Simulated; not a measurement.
**Straining BaAlSn**

Theory: DFT PBE, scalar-relativistic, plane waves, PAW. (420 eV cutoff, 12×12×8 k-mesh, Gaussian smearing of 0.10 eV, no spin polarisation)

The relaxed crystal:

```xyz
3
Lattice="4.6786 0.0000 0.0000 -2.3393 4.0518 0.0000 0.0000 0.0000 5.1773" Properties=species:S:1:pos:R:3 pbc="T T T"
Ba    2.3393    1.3506    0.0000
Al    0.0000    0.0000    2.5887
Sn    0.0000    2.7012    2.5887
```

Deformation: c alone is stretched, the rest of the cell is held and the atoms relax, all within the symmetry that the strain leaves. Energies are extrapolated to zero smearing.

```tsv
strain (%)	ΔE (meV/atom)	a (Å)	b (Å)	c (Å)
-4.5	11.2	4.679	4.679	4.944
-3.0	4.9	4.679	4.679	5.022
-1.5	1.2	4.679	4.679	5.100
+0.0	0.0	4.679	4.679	5.177
+1.5	1.2	4.679	4.679	5.255
+3.0	4.6	4.679	4.679	5.333
+4.5	10.0	4.679	4.679	5.410
```

Problem. What stiffness (1/V) d²E/dε² at zero strain does a cubic fit over all points give?

Solution. A cubic fit gives (1/V) d²E/dε² = 51 GPa at zero strain (the elastic constant along c at held a and b).

Time and hardware: 7 of the runs behind this (PBE single point; inputs of 3 atoms) needed 11 to 20 s of wall time each (median 13 s), on one thread (processor not recorded). The program was a development build.
